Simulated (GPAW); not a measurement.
Runs of GPAW 26.7.0 on V. The structure is cubic, space group Im-3m (No. 229). Conventional cell: a = 3.029 Å, b = 3.029 Å, c = 3.029 Å, α = 90.00°, β = 90.00°, γ = 90.00°. Around V (site symmetry m-3m) lie 8 V at 2.62 Å. 

| task | level | potentials or basis | U | cell | k mesh | cutoff (eV) | band path | band points | optimizer | fmax | max steps | mesh quality | gap on the mesh (eV) | pressure (GPa) | moment (μB) |
| --- | --- | --- | --- | --- | --- | --- | --- | --- | --- | --- | --- | --- | --- | --- | --- |
| band structure | PBEsol+U | PAW data sets generated in the run's folder for this functional, pw | V d U = 4 eV | as given | 12 × 12 × 12 | 600 | GHNGPH,PN | 80 | - | - | - | not flagged | - | 15.9 | 1.47 |
| band structure | PBEsol+U | PAW data sets generated in the run's folder for this functional, pw | V d U = 6 eV | as given | 12 × 12 × 12 | 600 | GHNGPH,PN | 80 | - | - | - | not flagged | - | 58.8 | 2.63 |
| relaxation of cell and atoms | PBEsol | PAW data sets generated in the run's folder for this functional, pw | - | relaxed to 20 GPa | 12 × 12 × 12 | 600 | - | - | BFGS | 0.02 eV/Å | 60 | not flagged | none | 20.0 | 0.00 |
| band structure | PBEsol+U | PAW data sets generated in the run's folder for this functional, pw | V d U = 1 eV | as given | 12 × 12 × 12 | 600 | GHNGPH,PN | 80 | - | - | - | not flagged | - | -8.2 | 0.41 |
| relaxation of cell and atoms | PBEsol | PAW data sets generated in the run's folder for this functional, pw | - | relaxed to 2 GPa | 12 × 12 × 12 | 600 | - | - | BFGS | 0.02 eV/Å | 60 | not flagged | none | 2.0 | 0.00 |
| band structure | PBEsol+U | PAW data sets generated in the run's folder for this functional, pw | V d U = 2 eV | as given | 12 × 12 × 12 | 600 | GHNGPH,PN | 80 | - | - | - | not flagged | - | (a) | 0.62 |
| G0W0 quasiparticle levels | PBE | GPAW PAW data sets (gpaw-data 1.2.1), pw | - | as given | 5 × 5 × 5 | 500 | - | - | - | - | - | coarse | none | - | 0.23 |
| band structure | PBEsol | PAW data sets generated in the run's folder for this functional, pw | - | as given | 12 × 12 × 12 | 600 | GHNGPH,PN | 80 | - | - | - | not flagged | - | -10.7 | 0.00 |
| G0W0 quasiparticle levels | PBE | GPAW PAW data sets (gpaw-data 1.2.1), pw | - | as given | 6 × 6 × 6 | 500 | - | - | - | - | - | coarse | none | - | (c) |
| band structure | PBEsol+U | PAW data sets generated in the run's folder for this functional, pw | V d U = 3 eV | as given | 12 × 12 × 12 | 600 | GHNGPH,PN | 80 | - | - | - | not flagged | - | (b) | 0.92 |

Alike in all rows: spin collinear, ferromagnetic start; smearing fermi-dirac 0.05 eV.

**Question.** Fill in the values left out.

**Answer.** (a) -5.2; (b) 0.9; (c) 0.60.

Caveats: some runs use coarse meshes; the U is typed as a test and isn't derived for this compound (some runs); each step starts from the last one's moments, so a moment once lost doesn't come back (some runs); the real-space grid changes only in steps as the cell moves (some runs); G0W0 is unreliable with partly filled bands (some runs); the long-wavelength limit can be off by several per cent where d states take part (some runs); the pressure on the cell as given is tens of GPa (some runs); on this mesh the treatment of q = 0 moves the result by about a tenth of an eV (some runs).

A gap of «none» marks a metal or a gap under the smearing width.

Run times: 10 timed runs behind this took 36 s to 3.7 min of wall time each (median 49 s), on one thread of various AMD EPYC, Arm Neoverse and Intel Xeon processors. Among them: PBEsol band structure, 39 s; PBEsol+U band structure (5 runs), 36 to 51 s each; PBEsol cell relaxation (2 runs), 62 s to 1.8 min each. The times give a sense of scale, and aren't a controlled comparison. The hosts were shared, so the times are rough.
